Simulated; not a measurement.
Input of a run:

input.yaml

```yaml
crystal:
  lattice:
    - [4.1014, 0.0, 0.0]
    - [-2.0507, 3.5519165911, 0.0]
    - [0.0, 0.0, 5.4405]
  atoms:
    - { symbol: Pt, position: [0.0, 0.0, 0.5] }
    - { symbol: Pt, position: [0.0, 0.0, 0.0] }
    - { symbol: Sn, position: [0.6666666667, 0.3333333333, 0.75] }
    - { symbol: Sn, position: [0.3333333333, 0.6666666667, 0.25] }
hamiltonian:
  xc: r2scan
  pseudopotentials: { kind: paw }
kpoints:
  mp_grid: { grid: [8, 8, 5] }
  band_path:
    path:
      - [[0.0, 0.0, 0.0], [0.5, 0.0, 0.0], [0.3333333333, 0.3333333333, 0.0], [0.0, 0.0, 0.0], [0.0, 0.0, 0.5], [0.5, 0.0, 0.5], [0.3333333333, 0.3333333333, 0.5], [0.0, 0.0, 0.5]]
      - [[0.5, 0.0, 0.5], [0.5, 0.0, 0.0]]
      - [[0.3333333333, 0.3333333333, 0.0], [0.3333333333, 0.3333333333, 0.5]]
    npoints: 14
scf:
  occupations: { method: fermi_dirac, width: 0.05 }
  n_extra_bands: 10
output:
  forces: true
  stress: true
  eigenvalues: true
  fatbands: false
```

Potentials or basis: built-in PAW.

Run with:

```sh
$ dft run input.yaml --threads 2 --pin off --max-ram 5632MiB --backend cpu --events-out ev --progress --plain --runs-dir out
```

**Question.** Predict the band gap on the k mesh.

**Answer.** None (metal or under the smearing width).

**Question.** Predict the pressure.

**Answer.** 3.7 GPa.

Levels at the corners of the path, in eV from the Fermi level:
```
point  band 28  band 29  band 30  band 31  band 32  band 33  band 34  band 35  band 36  band 37
    Γ    -3.53    -2.16    -2.16     1.28     1.81     1.81     4.17     5.11     5.60     5.60
    M    -2.58    -2.32    -2.14    -2.09    -1.96    -1.60     1.24     2.80     5.54     6.15
    K    -3.03    -2.61    -2.24    -2.24    -1.06     0.56     0.56     2.66     2.66     3.61
    Γ    -3.53    -2.16    -2.16     1.28     1.81     1.81     4.17     5.11     5.60     5.60
    A    -3.70    -3.70    -3.70     1.21     1.21     4.28     4.28     4.28     4.28     6.73
    L    -3.30    -3.22    -3.22    -2.81    -2.81     1.69     1.69     3.73     3.73     6.07
    H    -3.64    -3.56    -3.56    -1.55    -1.55    -1.21    -1.21     6.70     6.70     7.90
    A    -3.70    -3.70    -3.70     1.21     1.21     4.28     4.28     4.28     4.28     6.73
    L    -3.30    -3.22    -3.22    -2.81    -2.81     1.69     1.69     3.73     3.73     6.07
    M    -2.58    -2.32    -2.14    -2.09    -1.96    -1.60     1.24     2.80     5.54     6.15
    K    -3.03    -2.61    -2.24    -2.24    -1.06     0.56     0.56     2.66     2.66     3.61
    H    -3.64    -3.56    -3.56    -1.55    -1.55    -1.21    -1.21     6.70     6.70     7.90
```

Caveat: spin-orbit coupling is left out, which moves the levels of the heavy elements; the PAW data sets come from PBE, with cores solved anew for the run's functional, which leaves a small shift of forces and pressure.
